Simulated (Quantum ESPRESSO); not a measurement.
# MoP (P-6m2) in Quantum ESPRESSO: further runs, part 2 of 4

Quantum ESPRESSO 7.5. Earlier steps stand in the parts before.

## 4. Band structure, PBE

The input, pw.in:

```
&CONTROL
  calculation = 'scf'
  prefix = 'pwscf'
  outdir = './tmp'
  pseudo_dir = './pseudo'
  tprnfor = .true.
  tstress = .true.
  disk_io = 'low'
/
&SYSTEM
  ibrav = 0
  celldm(1) = 8
  nat = 2
  ntyp = 2
  ecutwfc = 70
  nbnd = 16
  occupations = 'smearing'
  smearing = 'fd'
  degauss = 0.00367493
/
&ELECTRONS
  conv_thr = 4d-10
  electron_maxstep = 120
  mixing_beta = 0.5
/
ATOMIC_SPECIES
Mo    95.9500 Mo_ONCV_PBE-1.2.upf
P     30.9738 P_ONCV_PBE-1.2.upf
CELL_PARAMETERS alat
  0.7613234124586   0.0000000000000   0.0000000000000
 -0.3806617062293   0.6593254156857   0.0000000000000
  0.0000000000000   0.0000000000000   0.7537645079601
ATOMIC_POSITIONS crystal
Mo     0.0000000000    0.0000000000    0.0000000000
P      0.3333333333    0.6666666667    0.5000000000
K_POINTS automatic
10 10 8 0 0 0
```

The input, bands.in:

```
&CONTROL
  calculation = 'bands'
  prefix = 'pwscf'
  outdir = './tmp'
  pseudo_dir = './pseudo'
  disk_io = 'low'
  verbosity = 'high'
/
&SYSTEM
  ibrav = 0
  celldm(1) = 8
  nat = 2
  ntyp = 2
  ecutwfc = 70
  nbnd = 16
  occupations = 'smearing'
  smearing = 'fd'
  degauss = 0.00367493
/
&ELECTRONS
  conv_thr = 1d-08
  electron_maxstep = 120
  mixing_beta = 0.5
  diago_full_acc = .true.
  startingwfc = 'random'
/
ATOMIC_SPECIES
Mo    95.9500 Mo_ONCV_PBE-1.2.upf
P     30.9738 P_ONCV_PBE-1.2.upf
CELL_PARAMETERS alat
  0.7613234124586   0.0000000000000   0.0000000000000
 -0.3806617062293   0.6593254156857   0.0000000000000
  0.0000000000000   0.0000000000000   0.7537645079601
ATOMIC_POSITIONS crystal
Mo     0.0000000000    0.0000000000    0.0000000000
P      0.3333333333    0.6666666667    0.5000000000
K_POINTS crystal
60
 0.0000000000  0.0000000000  0.0000000000 1
 0.0833333333  0.0000000000  0.0000000000 1
 0.1666666667  0.0000000000  0.0000000000 1
 0.2500000000  0.0000000000  0.0000000000 1
 0.3333333333  0.0000000000  0.0000000000 1
 0.4166666667  0.0000000000  0.0000000000 1
 0.5000000000  0.0000000000  0.0000000000 1
 0.4444444444  0.1111111111  0.0000000000 1
 0.3888888889  0.2222222222  0.0000000000 1
 0.3333333333  0.3333333333  0.0000000000 1
 0.2916666667  0.2916666667  0.0000000000 1
 0.2500000000  0.2500000000  0.0000000000 1
 0.2083333333  0.2083333333  0.0000000000 1
 0.1666666667  0.1666666667  0.0000000000 1
 0.1250000000  0.1250000000  0.0000000000 1
 0.0833333333  0.0833333333  0.0000000000 1
 0.0416666667  0.0416666667  0.0000000000 1
 0.0000000000  0.0000000000  0.0000000000 1
 0.0000000000  0.0000000000  0.0833333333 1
 0.0000000000  0.0000000000  0.1666666667 1
 0.0000000000  0.0000000000  0.2500000000 1
 0.0000000000  0.0000000000  0.3333333333 1
 0.0000000000  0.0000000000  0.4166666667 1
 0.0000000000  0.0000000000  0.5000000000 1
 0.0714285714  0.0000000000  0.5000000000 1
 0.1428571429  0.0000000000  0.5000000000 1
 0.2142857143  0.0000000000  0.5000000000 1
 0.2857142857  0.0000000000  0.5000000000 1
 0.3571428571  0.0000000000  0.5000000000 1
 0.4285714286  0.0000000000  0.5000000000 1
 0.5000000000  0.0000000000  0.5000000000 1
 0.4583333333  0.0833333333  0.5000000000 1
 0.4166666667  0.1666666667  0.5000000000 1
 0.3750000000  0.2500000000  0.5000000000 1
 0.3333333333  0.3333333333  0.5000000000 1
 0.2962962963  0.2962962963  0.5000000000 1
 0.2592592593  0.2592592593  0.5000000000 1
 0.2222222222  0.2222222222  0.5000000000 1
 0.1851851852  0.1851851852  0.5000000000 1
 0.1481481481  0.1481481481  0.5000000000 1
 0.1111111111  0.1111111111  0.5000000000 1
 0.0740740741  0.0740740741  0.5000000000 1
 0.0370370370  0.0370370370  0.5000000000 1
 0.0000000000  0.0000000000  0.5000000000 1
 0.5000000000  0.0000000000  0.5000000000 1
 0.5000000000  0.0000000000  0.4285714286 1
 0.5000000000  0.0000000000  0.3571428571 1
 0.5000000000  0.0000000000  0.2857142857 1
 0.5000000000  0.0000000000  0.2142857143 1
 0.5000000000  0.0000000000  0.1428571429 1
 0.5000000000  0.0000000000  0.0714285714 1
 0.5000000000  0.0000000000  0.0000000000 1
 0.3333333333  0.3333333333  0.0000000000 1
 0.3333333333  0.3333333333  0.0714285714 1
 0.3333333333  0.3333333333  0.1428571429 1
 0.3333333333  0.3333333333  0.2142857143 1
 0.3333333333  0.3333333333  0.2857142857 1
 0.3333333333  0.3333333333  0.3571428571 1
 0.3333333333  0.3333333333  0.4285714286 1
 0.3333333333  0.3333333333  0.5000000000 1
```

Potentials or basis: SG15 PBE 1.2.

The run is started by

```
$ OMP_NUM_THREADS=1 pw.x -in pw.in > pw.out
$ OMP_NUM_THREADS=1 pw.x -in bands.in > bands.out
```

pw.out:

```text
This program is part of the open-source Quantum ESPRESSO suite
     for quantum simulation of materials; please cite
[... 9 lines left out ...]
     --------------------
     sticks:   dense  smooth     PW     G-vecs:    dense   smooth      PW
     Sum         721     721    211                15345    15345    2543

     Using Slab Decomposition

     bravais-lattice index     =            0
     lattice parameter (alat)  =       8.0000  a.u.
     unit-cell volume          =     193.7201 (a.u.)^3
     number of atoms/cell      =            2
     number of atomic types    =            2
     number of electrons       =        19.00
     number of Kohn-Sham states=           16
     kinetic-energy cutoff     =      70.0000  Ry
     charge density cutoff     =     280.0000  Ry
     scf convergence threshold =      4.0E-10
     mixing beta               =       0.5000
     number of iterations used =            8  plain     mixing
     Exchange-correlation= PBE
                           (   1   4   3   4   0   0   0)

     celldm(1)=   8.000000  celldm(2)=   0.000000  celldm(3)=   0.000000
     celldm(4)=   0.000000  celldm(5)=   0.000000  celldm(6)=   0.000000

     crystal axes: (cart. coord. in units of alat)
               a(1) = (   0.761323   0.000000   0.000000 )
               a(2) = (  -0.380662   0.659325   0.000000 )
               a(3) = (   0.000000   0.000000   0.753765 )

     reciprocal axes: (cart. coord. in units 2 pi/alat)
               b(1) = (  1.313502  0.758351 -0.000000 )
               b(2) = (  0.000000  1.516702  0.000000 )
               b(3) = (  0.000000 -0.000000  1.326674 )

     PseudoPot. # 1 for Mo read from file:
     Mo_ONCV_PBE-1.2.upf
     Pseudo is Norm-conserving, Zval = 14.0
     Generated using ONCVPSP code by D. R. Hamann
     Using radial grid of  602 points,  6 beta functions with:
                l(1) =   0
                l(2) =   0
                l(3) =   1
                l(4) =   1
                l(5) =   2
                l(6) =   2

     PseudoPot. # 2 for P  read from file:
     P_ONCV_PBE-1.2.upf
     Pseudo is Norm-conserving, Zval =  5.0
     Generated using ONCVPSP code by D. R. Hamann
     Using radial grid of  602 points,  4 beta functions with:
                l(1) =   0
                l(2) =   0
                l(3) =   1
                l(4) =   1

     atomic species   valence    mass     pseudopotential
     Mo               14.00    95.95000     Mo( 1.00)
     P                 5.00    30.97380     P ( 1.00)

     12 Sym. Ops. (no inversion) found

   Cartesian axes

     site n.     atom                  positions (alat units)
         1        Mo     tau(   1) = (   0.0000000   0.0000000   0.0000000  )
         2        P      tau(   2) = (  -0.0000000   0.4395503   0.3768823  )

     number of k points=    70  Fermi-Dirac smearing, width (Ry)=  0.0037
                       cart. coord. in units 2pi/alat
        k(    1) = (   0.0000000   0.0000000   0.0000000), wk =   0.0025000
        k(    2) = (   0.0000000   0.0000000   0.1658343), wk =   0.0050000
        k(    3) = (   0.0000000   0.0000000   0.3316686), wk =   0.0050000
        k(    4) = (   0.0000000   0.0000000   0.4975029), wk =   0.0050000
        k(    5) = (   0.0000000   0.0000000  -0.6633371), wk =   0.0025000
        k(    6) = (   0.0000000   0.1516702   0.0000000), wk =   0.0150000
[... 62 lines left out ...]
        k(   69) = (   0.3940507   0.6825158   0.4975029), wk =   0.0300000
        k(   70) = (   0.3940507   0.6825158  -0.6633371), wk =   0.0150000

     Dense  grid:    15345 G-vectors     FFT dimensions: (  36,  36,  36)

     Initial potential from superposition of free atoms

     starting charge      18.8869, renormalised to      19.0000
     Starting wfcs are random

     Self-consistent Calculation

     iteration #  1     ecut=    70.00 Ry     beta= 0.50
     Davidson diagonalization with overlap
     ethr =  1.00E-02,  avg # of iterations =  8.7

     Threshold (ethr) on eigenvalues was too large:
     Diagonalizing with lowered threshold

     Davidson diagonalization with overlap
     ethr =  2.74E-04,  avg # of iterations =  2.4

     total energy              =    -150.43984163 Ry
     estimated scf accuracy    <       0.04722205 Ry
[... 50 lines left out ...]
     iteration #  9     ecut=    70.00 Ry     beta= 0.50
     Davidson diagonalization with overlap
     ethr =  6.32E-12,  avg # of iterations =  2.0

     End of self-consistent calculation

          k = 0.0000 0.0000 0.0000 (  1895 PWs)   bands (ev):

   -43.8677 -18.0265 -17.8101 -17.8101   3.4069  13.1552  14.0365  14.0365
    16.6384  17.6057  17.6057  21.4787  21.4787  22.9374  26.3145  26.3241
[... 118 lines left out ...]
   -43.8188 -18.2506 -18.0735 -17.8529   6.1769  11.1266  12.3040  13.0210
    15.8045  18.3180  19.1919  20.5361  23.3245  23.6791  24.1536  26.3861

          k = 0.0000-0.7584 0.0000 (  1910 PWs)   bands (ev):

   -43.8350 -18.1512 -17.9800 -17.8892   6.0367  10.0854  13.3956  13.6040
    16.0715  16.9094  19.0581  19.6982  22.0015  23.4984  25.7226  29.0782

          k = 0.0000-0.7584 0.1658 (  1918 PWs)   bands (ev):

   -43.8322 -18.1442 -18.0192 -17.8850   6.0950  10.1545  12.8772  14.4064
    14.9916  17.9368  19.3928  19.4287  21.3143  24.1334  25.8846  28.5545

          k = 0.0000-0.7584 0.3317 (  1914 PWs)   bands (ev):

   -43.8254 -18.1275 -18.1128 -17.8747   6.1945  10.3690  12.6303  13.8710
    15.3650  18.5286  18.7547  20.7482  20.9432  23.8171  25.9575  28.6806

          k = 0.0000-0.7584 0.4975 (  1912 PWs)   bands (ev):

   -43.8186 -18.2053 -18.1104 -17.8644   6.2311  10.7994  12.3816  13.1488
    16.0804  18.6997  18.7166  20.9165  22.5888  22.9860  24.3847  27.2299

          k = 0.0000-0.7584-0.6633 (  1936 PWs)   bands (ev):

   -43.8158 -18.2431 -18.1033 -17.8601   6.2278  11.1990  12.0500  12.9007
    16.3000  18.7731  19.1725  20.8937  22.4036  23.5433  23.9944  25.6889

          k = 0.1314 0.2275 0.0000 (  1904 PWs)   bands (ev):
[... 196 lines left out ...]
   -43.8125 -18.2350 -18.0372 -17.9704   6.4654  10.5580  11.6036  14.0526
    15.9433  18.9418  20.5864  20.8758  21.8520  22.9060  22.9465  27.3657

     the Fermi energy is    17.3266 ev

!    total energy              =    -150.45164426 Ry
     estimated scf accuracy    <          4.9E-11 Ry
     smearing contrib. (-TS)   =      -0.00031408 Ry
     internal energy E=F+TS    =    -150.45133018 Ry

     The total energy is F=E-TS. E is the sum of the following terms:
     one-electron contribution =     -30.18178701 Ry
     hartree contribution      =      25.38565842 Ry
     xc contribution           =     -19.23755001 Ry
     ewald contribution        =    -126.41765158 Ry

     convergence has been achieved in   9 iterations

     Forces acting on atoms (cartesian axes, Ry/au):

     atom    1 type  1   force =     0.00000000    0.00000000    0.00000000
     atom    2 type  2   force =    -0.00000000   -0.00000000    0.00000000

     Total force =     0.000000     Total SCF correction =     0.000000

     Computing stress (Cartesian axis) and pressure

          total   stress  (Ry/bohr**3)                   (kbar)     P=       23.88
   0.00017846   0.00000000   0.00000000           26.25        0.00        0.00
   0.00000000   0.00017846   0.00000000            0.00       26.25        0.00
   0.00000000   0.00000000   0.00013008            0.00        0.00       19.14

=------------------------------------------------------------------------------=
   JOB DONE.
=------------------------------------------------------------------------------=
```

Wall time 62 s (1 thread of Arm Neoverse V1, shared host); peak memory 0.09 GiB.

Results:

* Free energy: -2046.9989 eV
* Pressure: 2.4 GPa
* Band gap on the k mesh: none (metal or under the smearing width)

Levels at the corners of the path, in eV from the Fermi level:
| point | band 7 | band 8 | band 9 | band 10 | band 11 | band 12 |
| --- | --- | --- | --- | --- | --- | --- |
| Γ | -3.29 | -3.29 | -0.69 | 0.28 | 0.28 | 4.15 |
| M | -3.93 | -3.72 | -1.26 | -0.42 | 1.73 | 2.37 |
| K | -5.23 | -3.75 | -1.51 | -0.06 | 0.70 | 0.82 |
| Γ | -3.29 | -3.29 | -0.69 | 0.28 | 0.28 | 4.15 |
| A | -2.71 | -2.71 | -1.66 | -1.66 | 1.34 | 2.97 |
| L | -5.28 | -4.43 | -1.03 | 1.45 | 1.85 | 3.57 |
| H | -5.69 | -3.24 | -1.30 | 1.55 | 3.29 | 4.22 |
| A | -2.71 | -2.71 | -1.66 | -1.66 | 1.34 | 2.97 |
| L | -5.28 | -4.43 | -1.03 | 1.45 | 1.85 | 3.57 |
| M | -3.93 | -3.72 | -1.26 | -0.42 | 1.73 | 2.37 |
| K | -5.23 | -3.75 | -1.51 | -0.06 | 0.70 | 0.82 |
| H | -5.69 | -3.24 | -1.30 | 1.55 | 3.29 | 4.22 |

(Part 2 of 4 ends here.)
